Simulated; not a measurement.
# TlBiF4: equation of state with PBE

The system is TlBiF4.

```
Bi Tl F
1.0
     3.97658    0.00000    0.00000
     0.00000    3.97658    0.00000
     0.00000    0.00000    6.61439
Bi Tl F
1 1 4
Direct
  0.50000 0.50000 0.50000
  0.00000 0.00000 0.00000
  0.00000 0.50000 0.69755
  0.50000 0.00000 0.30245
  0.00000 0.50000 0.30245
  0.50000 0.00000 0.69755
```

The cell comes from a database or a generator and needn't be the stable form of this composition.

```yaml
Program: an electronic-structure code
Task: equation of state
Functional: PBE
Potentials_or_basis: built-in PAW
Cutoff: 420 eV
Density_cutoff: 1680 eV
k_mesh: 7 × 7 × 4
Occupations: fermi-dirac, width 0.05 eV
Spin: no spin polarisation
```

- Equilibrium volume: 18.35 Å³/atom
- Bulk modulus at fixed shape and positions: 68 GPa
- Pressure derivative of the bulk modulus: 4.6

Energy against volume, from the lowest point:
```csv
volume (Å³/atom),energy (meV/atom)
16.387,54.88
16.735,35.62
17.084,20.95
17.432,10.53
17.781,3.75
18.130,0.38
18.478,0.00
```

All runs of the series together: 19 s on 2 threads of Arm Neoverse V2 (shared host).

Caveat: the cell was scaled at fixed shape and fractional positions, which overstates the stiffness of a crystal with free parameters, most of all of layers and chains.
